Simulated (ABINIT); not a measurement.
# HgS (P3_221) in ABINIT: equation of state

Aim: energy against volume of HgS in PBE, for its equilibrium volume and stiffness.

Program: ABINIT 10.8.3 (patched build). These are calculated values, not measurements. Logs are shortened: lines on timing, memory, paths and dates and some standing lists are left out, and cuts for length are marked. The log counts tension as positive stress, the text compression.

## (1) The structure

The structure is trigonal, space group P3_221 (No. 154). Conventional cell: a = 4.145 Å, b = 4.145 Å, c = 9.496 Å, α = 90.00°, β = 90.00°, γ = 120.00°. Around Hg (site symmetry 2) lie 2 S at 2.37 Å. Around S (site symmetry 2) lie 2 Hg at 2.37 Å.

Measurements of this composition are mostly on another form, of space group No. 152.

## (2) Equation of state, PBE

Input file run.abi:

```
# Datasets: one volume each
ndtset 7
getwfk -1
scalecart1 3*0.9795861087
scalecart2 3*0.9864848297
scalecart3 3*0.9932883884
scalecart4 3*1.0000000000
scalecart5 3*1.0066227096
scalecart6 3*1.0131594038
scalecart7 3*1.0196128224

# Pseudopotentials
pp_dirpath "./"
pseudos "Hg.GGA_PBE-JTH.xml, S.GGA_PBE-JTH.xml"

# Structure
acell 3*1.0 Angstrom
rprim
     4.1450000000     0.0000000000     0.0000000000
    -2.0725000000     3.5896752987     0.0000000000
     0.0000000000     0.0000000000     9.4960000000
ntypat 2
znucl 80 16
natom 6
typat 1 1 1 2 2 2
xred
     0.2802000000     0.2802000000     0.0000000000
     0.0000000000     0.7198000000     0.3333333333
     0.7198000000     0.0000000000     0.6666666667
     0.5111000000     0.5111000000     0.5000000000
     0.0000000000     0.4889000000     0.8333333333
     0.4889000000     0.0000000000     0.1666666667

# Plane-wave basis
ecut 20.0
pawecutdg 40.0
pawxcdev 0

# k points
kptopt 1
ngkpt 8 8 3
nshiftk 1
shiftk 0.0 0.0 0.0

# Exchange and correlation
ixc 11

# Bands and occupations
nband 33
occopt 3
tsmear 0.05 eV

# SCF cycle
nstep 100
tolvrs 1.0e-9

# Output
iomode 3
prtwf 1
prtden 0
prteig 0
prtebands 0
enunit 2
```

Potentials or basis: JTH PAW PBE v2.0.

Run with:

```bash
abinit run.abi > log 2>&1
```

run.abo:

```text
.Version 10.8.3 of ABINIT
 DATASET    1 : space group P3_2 2 1 (#154); Bravais hP (primitive hexag.)
================================================================================
 Values of the parameters that define the memory need for DATASET  1.
     intxc =       0    ionmov =       0      iscf =      17    lmnmax =      18
     lnmax =       6     mgfft =      72  mpssoang =       3    mqgrid =    5005
     natom =       6  nloc_mem =       2    nspden =       1   nspinor =       1
    nsppol =       1      nsym =       6    n1xccc =       1    ntypat =       2
    occopt =       3   xclevel =       2
       mpw =        3870          nfft =       73728          nkpt =          25
 PAW method is used; the additional fine FFT grid is defined by:
   mgfftf=       108    nfftf =    218700
================================================================================
================================================================================
[... 71 lines left out ...]
 DATASET    7 : space group P3_2 2 1 (#154); Bravais hP (primitive hexag.)
================================================================================
 Values of the parameters that define the memory need for DATASET  7.
     intxc =       0    ionmov =       0      iscf =      17    lmnmax =      18
     lnmax =       6     mgfft =      75  mpssoang =       3    mqgrid =    5210
     natom =       6  nloc_mem =       2    nspden =       1   nspinor =       1
    nsppol =       1      nsym =       6    n1xccc =       1    ntypat =       2
    occopt =       3   xclevel =       2
       mpw =        4335          nfft =       97200          nkpt =          25
 PAW method is used; the additional fine FFT grid is defined by:
   mgfftf=       108    nfftf =    248832
================================================================================
================================================================================

--------------------------------------------------------------------------------
------------- Echo of variables that govern the present computation ------------
--------------------------------------------------------------------------------
 -outvars: echo values of preprocessed input variables --------
            acell      1.8897261259E+00  1.8897261259E+00  1.8897261259E+00 Bohr
              amu      2.00590000E+02  3.20660000E+01
             ecut      2.00000000E+01 Hartree
           enunit           2
           getwfk          -1
              ixc          11
           jdtset        1    2    3    4    5    6    7
         kptrlatt        8    0    0      0    8    0      0    0    3
          kptrlen1     5.27355459E+01
          kptrlen2     5.31069352E+01
          kptrlen3     5.34732015E+01
          kptrlen4     5.38345179E+01
          kptrlen5     5.41910483E+01
          kptrlen6     5.45429480E+01
          kptrlen7     5.48903647E+01
            natom           6
            nband          33
           ndtset           7
            ngfft1         32      32      72
            ngfft2         32      32      72
            ngfft3         32      32      72
            ngfft4         32      32      75
            ngfft5         32      32      75
            ngfft6         32      32      75
            ngfft7         36      36      75
          ngfftdg1         45      45     108
          ngfftdg2         45      45     108
          ngfftdg3         48      48     108
          ngfftdg4         48      48     108
          ngfftdg5         48      48     108
          ngfftdg6         48      48     108
          ngfftdg7         48      48     108
             nkpt          25
            nstep         100
             nsym           6
           ntypat           2
           occopt           3
        pawecutdg      4.00000000E+01 Hartree
         pawxcdev           0
           prtden           0
        prtebands           0
           prteig           0
            rprim1     4.0603844206E+00  0.0000000000E+00  0.0000000000E+00
                      -2.0301922103E+00  3.5163960574E+00  0.0000000000E+00
                       0.0000000000E+00  0.0000000000E+00  9.3021496882E+00
            rprim2     4.0889796191E+00  0.0000000000E+00  0.0000000000E+00
                      -2.0444898096E+00  3.5411602257E+00  0.0000000000E+00
                       0.0000000000E+00  0.0000000000E+00  9.3676599428E+00
            rprim3     4.1171803699E+00  0.0000000000E+00  0.0000000000E+00
                      -2.0585901850E+00  3.5655827923E+00  0.0000000000E+00
                       0.0000000000E+00  0.0000000000E+00  9.4322665362E+00
            rprim4     4.1450000000E+00  0.0000000000E+00  0.0000000000E+00
                      -2.0725000000E+00  3.5896752987E+00  0.0000000000E+00
                       0.0000000000E+00  0.0000000000E+00  9.4960000000E+00
            rprim5     4.1724511313E+00  0.0000000000E+00  0.0000000000E+00
                      -2.0862255656E+00  3.6134486758E+00  0.0000000000E+00
                       0.0000000000E+00  0.0000000000E+00  9.5588892504E+00
            rprim6     4.1995457288E+00  0.0000000000E+00  0.0000000000E+00
                      -2.0997728644E+00  3.6369132855E+00  0.0000000000E+00
                       0.0000000000E+00  0.0000000000E+00  9.6209616985E+00
            rprim7     4.2262951488E+00  0.0000000000E+00  0.0000000000E+00
                      -2.1131475744E+00  3.6600789628E+00  0.0000000000E+00
                       0.0000000000E+00  0.0000000000E+00  9.6822433615E+00
          spgroup         154
           tolvrs      1.00000000E-09
           tsmear      1.83746611E-03 Hartree
            typat      1  1  1  2  2  2
           useylm           1
           xangst1     5.6885985732E-01  9.8529417527E-01  3.4424869208E-16
                      -1.4613323530E+00  2.5311018821E+00  3.1007165627E+00
                       2.9226647059E+00  0.0000000000E+00  6.2014331255E+00
                       1.0376312387E+00  1.7972300249E+00  4.6510748441E+00
                      -9.9256097161E-01  1.7191660324E+00  7.7517914068E+00
                       1.9851219432E+00  0.0000000000E+00  1.5503582814E+00
           xangst2     5.7286604464E-01  9.9223309525E-01  0.0000000000E+00
                      -1.4716237649E+00  2.5489271305E+00  3.1225533143E+00
                       2.9432475298E+00  0.0000000000E+00  6.2451066286E+00
                       1.0449387417E+00  1.8098869914E+00  4.6838299714E+00
                      -9.9955106789E-01  1.7312732344E+00  7.8063832857E+00
                       1.9991021358E+00  0.0000000000E+00  1.5612766571E+00
           xangst3     5.7681696983E-01  9.9907629841E-01 -6.9812796553E-16
                      -1.4817732151E+00  2.5665064939E+00  3.1440888454E+00
                       2.9635464303E+00  0.0000000000E+00  6.2881776908E+00
                       1.0521454435E+00  1.8223693652E+00  4.7161332681E+00
                      -1.0064447414E+00  1.7432134272E+00  7.8602221135E+00
[... 52 lines left out ...]
                       2.0149580620E+00  3.4900097385E+00  9.0318413755E+00
                      -1.9274368940E+00  3.3384186287E+00  1.5053068959E+01
                       3.8548737879E+00  0.0000000000E+00  3.0106137918E+00
            xcart6     1.1118323784E+00  1.9257501689E+00  3.3641575966E-16
                      -2.8561632619E+00  4.9470198843E+00  6.0603275593E+00
                       5.7123265238E+00  0.0000000000E+00  1.2120655119E+01
                       2.0280425717E+00  3.5126727742E+00  9.0904913390E+00
                      -1.9399530685E+00  3.3600972790E+00  1.5150818898E+01
                       3.8799061371E+00  0.0000000000E+00  3.0301637797E+00
            xcart7     1.1189143042E+00  1.9380164243E+00 -6.7711718594E-16
                      -2.8743558751E+00  4.9785304146E+00  6.0989294125E+00
                       5.7487117501E+00  0.0000000000E+00  1.2197858825E+01
                       2.0409603886E+00  3.5350470894E+00  9.1483941188E+00
                      -1.9523097907E+00  3.3814997495E+00  1.5247323531E+01
                       3.9046195813E+00  0.0000000000E+00  3.0494647063E+00
             xred      2.8020000000E-01  2.8020000000E-01  3.7007434154E-17
                       1.4144270763E-17  7.1980000000E-01  3.3333333333E-01
                       7.1980000000E-01  0.0000000000E+00  6.6666666667E-01
                       5.1110000000E-01  5.1110000000E-01  5.0000000000E-01
                       1.4144270763E-17  4.8890000000E-01  8.3333333333E-01
                       4.8890000000E-01  0.0000000000E+00  1.6666666667E-01
            znucl       80.00000   16.00000

================================================================================

 chkinp: Checking input parameters for consistency, jdtset=   1.

 chkinp: Checking input parameters for consistency, jdtset=   2.
[... 52 lines left out ...]
- pspini: atom type   2  psp file is ./S.GGA_PBE-JTH.xml
 Pseudopotential format is: paw10
 basis_size (lnmax)=  4 (lmn_size=  8), orbitals=   0   0   1   1
 Spheres core radius: rc_sph= 1.90380259
 Shapefunction is SIN type: shapef(r)=[sin(pi*r/rshp)/(pi*r/rshp)]**2
 Radius for shape functions =  1.40128485
 Compensation charge density is not taken into account in XC energy/potential

   7.45320549E+03                                ecore*ucvol(ha*bohr**3)
--------------------------------------------------------------------------------

================================================================================

--- !BeginCycle
iteration_state: {dtset: 1, }
solver: {iscf: 17, nstep: 100, nline: 4, wfoptalg: 10, }
tolerances: {tolvrs: 1.00E-09, }
...
[... 1728 lines left out ...]
-Cartesian components of stress tensor (GPa)         [Pressure=  5.7495E-01 GPa]
- sigma(1 1)= -7.76558886E-01  sigma(3 2)=  0.00000000E+00
- sigma(2 2)= -7.76558888E-01  sigma(3 1)=  0.00000000E+00
- sigma(3 3)= -1.71736133E-01  sigma(2 1)=  0.00000000E+00

== END DATASET(S) ==============================================================
================================================================================

 -outvars: echo values of variables after computation  --------
            acell      1.8897261259E+00  1.8897261259E+00  1.8897261259E+00 Bohr
           etotal1    -1.5764077730E+02
           etotal2    -1.5764668458E+02
           etotal3    -1.5765131464E+02
           etotal4    -1.5765483571E+02
           etotal5    -1.5765735727E+02
           etotal6    -1.5765897488E+02
           etotal7    -1.5765979269E+02
            fcart1     6.2884437655E-04  1.0891904102E-03 -0.0000000000E+00
                       6.2884437655E-04 -1.0891904102E-03 -0.0000000000E+00
                      -1.2576887531E-03  4.2989658586E-19 -0.0000000000E+00
                      -1.0193109790E-02 -1.7654984043E-02 -0.0000000000E+00
                      -1.0193109790E-02  1.7654984043E-02 -0.0000000000E+00
                       2.0386219579E-02 -1.8989569733E-18 -0.0000000000E+00
            fcart2     4.0629379551E-04  7.0372149662E-04  2.5351163771E-29
                       4.0629379551E-04 -7.0372149662E-04 -3.5491629279E-29
                      -8.1258759102E-04  3.6967744074E-19  2.5351163771E-29
                      -8.0048441528E-03 -1.3864796779E-02 -5.0702327542E-30
[... 94 lines left out ...]
                       1.0662698866E+00  1.8468336182E+00  4.7794446252E+00
                      -1.0199556790E+00  1.7666150576E+00  7.9657410420E+00
                       2.0399113581E+00  0.0000000000E+00  1.5931482084E+00
           xangst6     5.8835635660E-01  1.0190631026E+00  1.7802355328E-16
                      -1.5114165078E+00  2.6178501829E+00  3.2069872328E+00
                       3.0228330156E+00  0.0000000000E+00  6.4139744657E+00
                       1.0731939110E+00  1.8588263802E+00  4.8104808492E+00
                      -1.0265789534E+00  1.7780869053E+00  8.0174680821E+00
                       2.0531579068E+00  0.0000000000E+00  1.6034936164E+00
           xangst7     5.9210395035E-01  1.0255541254E+00 -3.5831498367E-16
                      -1.5210436241E+00  2.6345248374E+00  3.2274144538E+00
                       3.0420872481E+00  0.0000000000E+00  6.4548289077E+00
                       1.0800297253E+00  1.8706663579E+00  4.8411216808E+00
                      -1.0331178491E+00  1.7894126049E+00  8.0685361346E+00
                       2.0662356983E+00  0.0000000000E+00  1.6137072269E+00
             xred      2.8020000000E-01  2.8020000000E-01  3.7007434154E-17
                       1.4144270763E-17  7.1980000000E-01  3.3333333333E-01
                       7.1980000000E-01  0.0000000000E+00  6.6666666667E-01
                       5.1110000000E-01  5.1110000000E-01  5.0000000000E-01
                       1.4144270763E-17  4.8890000000E-01  8.3333333333E-01
                       4.8890000000E-01  0.0000000000E+00  1.6666666667E-01
 Calculation completed.
```

Run time: 25 min. Hardware: 1 thread of Arm Neoverse V1, shared host; peak memory 0.3 GiB.

What came out:

| Property | Result |
| --- | --- |
| Equilibrium volume | 25.27 Å³/atom (rough: see the caveat) |
| Bulk modulus at fixed shape and positions | 55 GPa (rough) |

Energy against volume, from the lowest point:
```csv
volume (Å³/atom),energy (meV/atom)
22.136,86.24
22.607,59.45
23.078,38.45
23.549,22.48
24.020,11.05
24.491,3.71
24.962,0.00
```

Caveat: pressures at fixed basis lie under the slope of the energies; the minimum lies near or beyond the end of the volumes run; the cell was scaled at fixed shape and fractional positions, which overstates the stiffness of a crystal with free parameters, most of all of layers and chains.
